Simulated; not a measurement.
This session for cell relaxations under several functionals of Ti3Si, space group Fm-3m with the Python package of the program (0.2.0) holds a mistake.

Input file `POSCAR`:
```text
Ti3Si
1.0
   0.00000000    3.14435600    3.14435600
   3.14435600    0.00000000    3.14435600
   3.14435600    3.14435600    0.00000000
Ti Si
3 1
Direct
   0.75000000    0.75000000    0.75000000
   0.25000000    0.25000000    0.25000000
   0.00000000    0.00000000    0.00000000
   0.50000000    0.50000000    0.50000000
```

The cells in order, each with its output:

In [1]:
```python
import dft as az
from ase.io import read
import numpy as np

def edges_and_angles(cell):
    cell = np.asarray(cell)
    a, b, c = np.linalg.norm(cell, axis=1)
    cosines = cell[1] @ cell[2] / (b * c), cell[0] @ cell[2] / (a * c), cell[0] @ cell[1] / (a * b)
    return (a, b, c, *np.degrees(np.arccos(cosines)))

atoms = read('POSCAR', format='vasp')
system = az.Crystal.from_ase(atoms)
```

In [2]:
```python
[site.symbol for site in system.resolved().sites]
```
Out [2]:
```text
['Ti', 'Ti', 'Ti', 'Si']
```

In [3]:
```python
calculation = (
    system.calculation()
    .basis(420)
    .occupations('fermi_dirac')
    .kpoints(6, center='gamma')
    .scf(tolerance=1e-10)
    .relax(cell=True, force_tolerance=-0.01, max_steps=30)
)
```

In [4]:
```python
levels = [('pbesol', 'none'), ('blyp', 'd3bj'), ('pbesol', 'd3bj')]
print('level            a       b       c    alpha   beta  gamma  V/atom  steps')
for name, dispersion in levels:
    seen = []
    run = calculation.functional(name, dispersion=dispersion).session().plan()
    result = run.execute(on_event=lambda e: seen.append(e) if e['event'] == 'relax_step' else None)
    cell = result.lattice.cell_ang
    label = name if dispersion == 'none' else f'{name}+{dispersion}'
    print('{:13s} {:7.4f} {:7.4f} {:7.4f} {:6.2f} {:6.2f} {:6.2f}'.format(label, *edges_and_angles(cell)), f'{abs(np.linalg.det(cell)) / len(result.lattice.sites):7.3f} {len(seen):5d}')
```
```text
level            a       b       c    alpha   beta  gamma  V/atom  steps
Traceback (most recent call last):
  File "<cell 4>", line 5, in <module>
    run = calculation.functional(name, dispersion=dispersion).session().plan()
          ~~~~~~~~~~~~~~~~~~~~~~~~~~~~~~~~~~~~~~~~~~~~~~~~~~~~~~~~~~~^^
  ...
dft.RefusalError: invalid value for `relax.f_tol`: must be finite and > 0; got -0.01 eV/Å
```

What is wrong, and how is it mended?

The fault: force tolerance negative. Mended:

```diff
--- before
+++ after
@@
     .scf(tolerance=1e-10)
-    .relax(cell=True, force_tolerance=-0.01, max_steps=30)
+    .relax(cell=True, force_tolerance=0.03, max_steps=30)
 )
```

The cells in order, each with its output:

(earlier cells as before)

```python
calculation = (
    system.calculation()
    .basis(420)
    .occupations('fermi_dirac')
    .kpoints(6, center='gamma')
    .scf(tolerance=1e-10)
    .relax(cell=True, force_tolerance=0.03, max_steps=30)
)
```

```python
levels = [('pbesol', 'none'), ('blyp', 'd3bj'), ('pbesol', 'd3bj')]
print('level            a       b       c    alpha   beta  gamma  V/atom  steps')
for name, dispersion in levels:
    seen = []
    run = calculation.functional(name, dispersion=dispersion).session().plan()
    result = run.execute(on_event=lambda e: seen.append(e) if e['event'] == 'relax_step' else None)
    cell = result.lattice.cell_ang
    label = name if dispersion == 'none' else f'{name}+{dispersion}'
    print('{:13s} {:7.4f} {:7.4f} {:7.4f} {:6.2f} {:6.2f} {:6.2f}'.format(label, *edges_and_angles(cell)), f'{abs(np.linalg.det(cell)) / len(result.lattice.sites):7.3f} {len(seen):5d}')
```

    level            a       b       c    alpha   beta  gamma  V/atom  steps
    pbesol         4.3929  4.3929  4.3929  60.00  60.00  60.00  14.986     5
    blyp+d3bj      4.3178  4.3178  4.3178  60.00  60.00  60.00  14.230     6
    pbesol+d3bj    4.3264  4.3264  4.3264  60.00  60.00  60.00  14.316     5

What to keep in mind:
- The run is spin-unpolarised.
- Forces vanish by symmetry, so the ions can't move, and the end may be a saddle.
- BLYP and dispersion corrections can be off by several per cent in the lattices of metals, and by several GPa in the pressure at a fixed cell.
- The mesh is modest for a metal, so energies can be off by several to tens of meV an atom and pressures by half a GPa or more; differences at equal mesh fare better.
- Edges and angles are those of the cell as typed, here a primitive one, not of the conventional cell.
- This cell is a computed structure, which may not be the phase found in nature.
- Hardware and time: 25 s on 1 thread of Arm Neoverse V2 (shared host), peak memory 0.48 GiB.
